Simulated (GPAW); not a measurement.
# MnAu (Pm-3m) in GPAW: single point with PBE

Aim: the single point of MnAu with PBE.

Program: GPAW 26.7.0. These are calculated values, not measurements. Logs are shortened: lines on timing, memory, paths and dates and some standing lists are left out, and cuts for length are marked. The log counts tension as positive stress, the text compression.

## Step 1: The crystal as given

It takes space group Pm-3m (No. 221, cubic). The conventional cell has a = 3.208 Å, b = 3.208 Å, c = 3.208 Å, α = 90.00°, β = 90.00°, γ = 90.00°. Au (site symmetry m-3m) is surrounded by 8 Mn at 2.78 Å. Mn (site symmetry m-3m) has 8 Au at 2.78 Å as nearest neighbours.

The cell comes from a database or a generator and needn't be the stable form of this composition.

## Step 2: Single point, PBE, collinear spin, ferromagnetic start

File POSCAR:

```
MnAu
1.0
    3.2077580700      0.0000000000      0.0000000000
    0.0000000000      3.2077580700      0.0000000000
    0.0000000000      0.0000000000      3.2077580700
Au Mn
1 1
Direct
    0.0000000000      0.0000000000      0.0000000000
    0.5000000000      0.5000000000      0.5000000000
```

Potentials or basis: GPAW PAW data sets (gpaw-data 1.2.1), pw.

The run is started by

```sh
$ OMP_NUM_THREADS=1 gpaw run POSCAR -p 'mode=PW(600),xc=PBE,kpts={size:(8,8,8),gamma:True},occupations={name:fermi-dirac,width:0.05},nbands=26,convergence={density:1e-05,energy:1e-05},maxiter=150,txt=gpaw.txt' --properties efsMm -w gs.gpw --modify 'atoms.set_initial_magnetic_moments([0.0, 4.0])'
```

What it wrote:

```text
__  _  _
 | _ |_)|_||  |
 |__||  | ||/\| - 26.7.0

Input parameters:
  mode=PW(ecut=600.0),
  convergence={'density': 1e-05, 'energy': 1e-05},
  kpts=MonkhorstPack(size=[8, 8, 8], gamma=True),
  maxiter=150,
  nbands=26,
  occupations=Occupations(name='fermi-dirac', width=0.05),
  xc=XC(name='PBE')

Diagonalizing LCAO Hamiltonian
Converting LCAO to pw mode
   .-------.
  /|       |
 * |       |
 | |  Mn   |
 | .-------.
 |/       /
 Au------*

Atoms  # Å, Bohr magnetons
|   | symbol |        x |        y |        z |    initial magnetic moments |
|---|--------|----------|----------|----------|-----------------------------|
| 0 |     Au | 0.000000 | 0.000000 | 0.000000 | ( 0.0000,  0.0000,  0.0000) |
| 1 |     Mn | 1.603879 | 1.603879 | 1.603879 | ( 0.0000,  0.0000,  4.0000) |

Unit cell  # Å
| periodic |        x |        y |        z |  lengths |    angles |
|----------|----------|----------|----------|----------|-----------|
|      yes | 3.207758 | 0.000000 | 0.000000 | 3.207758 | 90.000000 |
|      yes | 0.000000 | 3.207758 | 0.000000 | 3.207758 | 90.000000 |
|      yes | 0.000000 | 0.000000 | 3.207758 | 3.207758 | 90.000000 |

Number of symmetries: 48
Symmetry operations  # r_c * U_cc + t_c -> r_c
|    | kind |            matrix            |
|----|------|------------------------------|
|  0 |  E   |  1, 0, 0,  0, 1, 0,  0, 0, 1 |
|  1 |  σ   |  1, 0, 0,  0, 1, 0,  0, 0,-1 |
|  2 |  σ   |  1, 0, 0,  0, 0, 1,  0, 1, 0 |
|  3 |  C4  |  1, 0, 0,  0, 0, 1,  0,-1, 0 |
|  4 |  C4  |  1, 0, 0,  0, 0,-1,  0, 1, 0 |
|  5 |  σ   |  1, 0, 0,  0, 0,-1,  0,-1, 0 |
|  6 |  σ   |  1, 0, 0,  0,-1, 0,  0, 0, 1 |
|  7 |  C2  |  1, 0, 0,  0,-1, 0,  0, 0,-1 |
|  8 |  σ   |  0, 1, 0,  1, 0, 0,  0, 0, 1 |
|  9 |  C2  |  0, 1, 0,  1, 0, 0,  0, 0,-1 |
| 10 |  C3  |  0, 1, 0,  0, 0, 1,  1, 0, 0 |
| 11 |  S6  |  0, 1, 0,  0, 0, 1, -1, 0, 0 |
| 12 |  S6  |  0, 1, 0,  0, 0,-1,  1, 0, 0 |
| 13 |  C3  |  0, 1, 0,  0, 0,-1, -1, 0, 0 |
| 14 |  C4  |  0, 1, 0, -1, 0, 0,  0, 0, 1 |
| 15 |  S4  |  0, 1, 0, -1, 0, 0,  0, 0,-1 |
| 16 |  C3  |  0, 0, 1,  1, 0, 0,  0, 1, 0 |
| 17 |  S6  |  0, 0, 1,  1, 0, 0,  0,-1, 0 |
| 18 |  σ   |  0, 0, 1,  0, 1, 0,  1, 0, 0 |
| 19 |  C4  |  0, 0, 1,  0, 1, 0, -1, 0, 0 |
| 20 |  C2  |  0, 0, 1,  0,-1, 0,  1, 0, 0 |
| 21 |  S4  |  0, 0, 1,  0,-1, 0, -1, 0, 0 |
| 22 |  S6  |  0, 0, 1, -1, 0, 0,  0, 1, 0 |
| 23 |  C3  |  0, 0, 1, -1, 0, 0,  0,-1, 0 |
| 24 |  S6  |  0, 0,-1,  1, 0, 0,  0, 1, 0 |
| 25 |  C3  |  0, 0,-1,  1, 0, 0,  0,-1, 0 |
| 26 |  C4  |  0, 0,-1,  0, 1, 0,  1, 0, 0 |
| 27 |  σ   |  0, 0,-1,  0, 1, 0, -1, 0, 0 |
| 28 |  S4  |  0, 0,-1,  0,-1, 0,  1, 0, 0 |
| 29 |  C2  |  0, 0,-1,  0,-1, 0, -1, 0, 0 |
| 30 |  C3  |  0, 0,-1, -1, 0, 0,  0, 1, 0 |
| 31 |  S6  |  0, 0,-1, -1, 0, 0,  0,-1, 0 |
| 32 |  C4  |  0,-1, 0,  1, 0, 0,  0, 0, 1 |
| 33 |  S4  |  0,-1, 0,  1, 0, 0,  0, 0,-1 |
| 34 |  S6  |  0,-1, 0,  0, 0, 1,  1, 0, 0 |
| 35 |  C3  |  0,-1, 0,  0, 0, 1, -1, 0, 0 |
| 36 |  C3  |  0,-1, 0,  0, 0,-1,  1, 0, 0 |
| 37 |  S6  |  0,-1, 0,  0, 0,-1, -1, 0, 0 |
| 38 |  σ   |  0,-1, 0, -1, 0, 0,  0, 0, 1 |
| 39 |  C2  |  0,-1, 0, -1, 0, 0,  0, 0,-1 |
| 40 |  σ   | -1, 0, 0,  0, 1, 0,  0, 0, 1 |
| 41 |  C2  | -1, 0, 0,  0, 1, 0,  0, 0,-1 |
| 42 |  C2  | -1, 0, 0,  0, 0, 1,  0, 1, 0 |
| 43 |  S4  | -1, 0, 0,  0, 0, 1,  0,-1, 0 |
| 44 |  S4  | -1, 0, 0,  0, 0,-1,  0, 1, 0 |
| 45 |  C2  | -1, 0, 0,  0, 0,-1,  0,-1, 0 |
| 46 |  C2  | -1, 0, 0,  0,-1, 0,  0, 0, 1 |
| 47 |  i   | -1, 0, 0,  0,-1, 0,  0, 0,-1 |

BZ-sampling:
  Number of BZ points: 512
  Number of IBZ points: 35

  Monkhorst-Pack size: [8, 8, 8]
  Monkhorst-Pack shift: [0.0625, 0.0625, 0.0625]

K-points  # in reciprocal-cell coordinates
|     |                                coordinates |     weight |
|-----|--------------------------------------------|------------|
|   0 | (  0.00000000,   0.00000000,   0.00000000) | 0.00195312 |
|   1 | (  0.12500000,   0.00000000,   0.00000000) | 0.01171875 |
|   2 | (  0.12500000,   0.12500000,   0.00000000) | 0.02343750 |
|   3 | (  0.12500000,   0.12500000,   0.12500000) | 0.01562500 |
|   4 | (  0.25000000,   0.00000000,   0.00000000) | 0.01171875 |
|   5 | (  0.25000000,   0.12500000,   0.00000000) | 0.04687500 |
|   6 | (  0.25000000,   0.12500000,   0.12500000) | 0.04687500 |
|   7 | (  0.25000000,   0.25000000,   0.00000000) | 0.02343750 |
|   8 | (  0.25000000,   0.25000000,   0.12500000) | 0.04687500 |
|   9 | (  0.25000000,   0.25000000,   0.25000000) | 0.01562500 |
| ... |                                            |            |
|  34 | (  0.50000000,   0.50000000,   0.50000000) | 0.00195312 |

Plane wave coefficients: 1141
Cutoff: 600.0 eV

Spin-components: 2 (collinear spins)
Bands:           26
Projectors:      12
Spin-degeneracy: 1
Datatype:        complex128

Density:
  Valence electrons: 26.0
  Components: 2
  Grid points: [20 20 20]
  Charge: 0.0  # |e|

Potential:
  Grid points: [20 20 20]

species:
  Au:
    name:    Gold
    Z:       79.0
    valence: 11
    core:    68
    charge:  0.0  # [|e|]
    compensation charges:
      type: gauss
      rc: 0.42  # [Å]
      lmax: 2
    cutoffs:
      filter: 2.33  # [Å]
      core: 2.81  # [Å]
    projectors
    | kind |    occ | energy [eV] | rcut [Å] |
    |------|--------|-------------|----------|
    |   6s |  1.000 |      -5.728 |    1.323 |
    |   6p |  0.000 |      -0.775 |    1.323 |
    |   5d | 10.000 |      -6.891 |    1.323 |
    |    s |        |      21.484 |    1.323 |
    |    p |        |      26.436 |    1.323 |
    |    d |        |      20.321 |    1.323 |

    Using partial waves for Au as LCAO basis

  Mn:
    name:    Manganese
    Z:       25.0
    valence: 15
    core:    10
    charge:  0.0  # [|e|]
    compensation charges:
      type: gauss
      rc: 0.38  # [Å]
      lmax: 2
    cutoffs:
      filter: 2.14  # [Å]
      core: 0.86  # [Å]
    projectors
    | kind |    occ | energy [eV] | rcut [Å] |
    |------|--------|-------------|----------|
    |   3s |  2.000 |     -85.859 |    1.275 |
    |   4s |  2.000 |      -5.106 |    1.275 |
    |   3p |  6.000 |     -54.597 |    1.281 |
    |   4p |  0.000 |      -1.371 |    1.281 |
    |   3d |  5.000 |      -6.771 |    1.138 |
    |    d |        |      20.441 |    1.138 |

    Using partial waves for Mn as LCAO basis

Reference energy: -548112.359182  # eV

eigensolver:
  PPCG
  Converge bands: occupied
  niter=2

density mixing:
  MSR1-Mixer
  Pratt-step length: 0.05
  Maximum mixing coefficient: 0.75
  Old densities: 10
  SVD Regularization: 0.005
  Good broyden scale: 1.0
  Trust region scale: 1.0
  Backstep threshold: 4.0
  History deletion threshold: 6.0
  Fourier metric: weight=20.0, sigma=0.015

occupation numbers:
  Fermi-Dirac:
    width: 0.0500  # eV

poisson solver:
  ecut: 4800.0  # eV

xc functional:
  name: PBE with 2 nearest neighbor stencil

convergence criteria:
- Maximum integral of absolute [dens]ity change: 1e-05 electrons / valence electron
- Maximum [total energy] change in last 3 cyles: 1e-05 eV / valence electron
- Maximum integral of absolute [eigenst]ate change: 4e-08 eV^2 / valence electron
maximum number of iterations: 150

SCF iterations
|iter     | |      energy | eigst |  dens |  magmom |
|---------|-|-------------|-------|-------|---------|
|iter:   1| |  -14.553609 | -0.07 |       |  +4.0039|
|iter:   2| |  -13.570880 | -2.39 | -0.88 |  +3.9908|
|iter:   3| |  -12.919340 | -2.39 | -1.08 |  +3.9717|
|iter:   4| |  -12.811146 | -2.51 | -1.35 |  +3.9642|
|iter:   5| |  -12.817036 | -3.43 | -1.72 |  +3.9759|
|iter:   6| |  -12.827024 | -3.15 | -1.88 |  +4.0111|
|iter:   7| |  -12.826617 | -4.88 | -2.56 |  +4.0164|
|iter:   8| |  -12.826684 | -5.44 | -3.01 |  +4.0214|
|iter:   9| |  -12.826679c| -6.10 | -3.36 |  +4.0231|
|iter:  10| |  -12.826677c| -7.79c| -3.94 |  +4.0236|
|iter:  11| |  -12.826676c| -8.65c| -4.43 |  +4.0238|
|iter:  12| |  -12.826676c| -8.84c| -5.09c|  +4.0238|

Converged in 12 steps
Energy contributions relative to reference atoms: (reference = -548112.359182)

Energy contributions:
  Kinetic:          -5.337575
  Coulomb:           4.716458
  Zero:              0.332798
  External:          0.000000
  Xc:              -12.533291
  Entropy:          -0.010132
  Spinorbit:         0.000000
  ----------------------------
  Free energy:     -12.831742
  Extrapolated:    -12.826676

dipole moment: (-11.143245, -11.143245, -11.143245)  # |e|*Ang

Total magnetic moment: (0.000000, 0.000000, 4.023811)

Local magnetic moments
|        x |        y |        z |
|----------|----------|----------|
| 0.000000 | 0.000000 | 0.059335 |  # Au   0
| 0.000000 | 0.000000 | 3.763162 |  # Mn   1

Fermi level: 8.868
Eigenvalues  # (at kpt = [0.000, 0.000, 0.000])
| band index |      eig [eV] | occ [0-1] |      eig [eV] | occ [0-1] |
|------------|---------------|-----------|---------------|-----------|
|          0 |       -72.492 |     1.000 |       -68.278 |     1.000 |
|        ... |               |           |               |           |
|          5 |         2.557 |     1.000 |         2.868 |     1.000 |
|          6 |         2.557 |     1.000 |         2.868 |     1.000 |
|          7 |         4.494 |     1.000 |         4.854 |     1.000 |
|          8 |         4.494 |     1.000 |         4.854 |     1.000 |
|          9 |         4.494 |     1.000 |         4.854 |     1.000 |
|         10 |         6.462 |     1.000 |         9.725 |     0.000 |
|         11 |         6.462 |     1.000 |         9.725 |     0.000 |
|         12 |         7.390 |     1.000 |        10.716 |     0.000 |
|         13 |         7.390 |     1.000 |        10.716 |     0.000 |
|         14 |         7.390 |     1.000 |        10.716 |     0.000 |
|         15 |        15.102 |     0.000 |        15.537 |     0.000 |
|         16 |        15.102 |     0.000 |        15.537 |     0.000 |
|         17 |        15.102 |     0.000 |        15.537 |     0.000 |
|         18 |        20.402 |     0.000 |        21.622 |     0.000 |
|         19 |        22.158 |     0.000 |        23.284 |     0.000 |
|        ... |               |           |               |           |
|         25 |        32.921 |     0.000 |        33.523 |     0.000 |

No gap
No difference between direct/indirect transitions

Forces  # eV/Ang
|       x |       y |       z |
|---------|---------|---------|
| 0.00000 | 0.00000 | 0.00000 |  # Au   0
| 0.00000 | 0.00000 | 0.00000 |  # Mn   1

Stress tensor  # eV/Ang^3
|         x |         y |         z |
|-----------|-----------|-----------|
| -0.006820 |  0.000000 |  0.000000 |
|  0.000000 | -0.006820 |  0.000000 |
|  0.000000 |  0.000000 | -0.006820 |

# Writing to gs.gpw (mode='')
```

It took 35 s on 1 thread of AMD EPYC 7R43 (Zen 3), shared host; peak memory 0.19 GiB.

Results:

| Item | Value |
| --- | --- |
| Free energy | -12.8317 eV |
| Pressure | 1.1 GPa |
| Band gap on the k mesh | none (metal or under the smearing width) |
| Net moment | 4.02 μB per cell |
| Site moments | Au +0.06; Mn +3.76 μB |

Caveat: with these Cu and Au data sets, volumes or pressures lay over 1.5 % or 2 GPa off other programs in two to four cells of ten. The run has no spin-orbit coupling, so splittings on Au are missing.
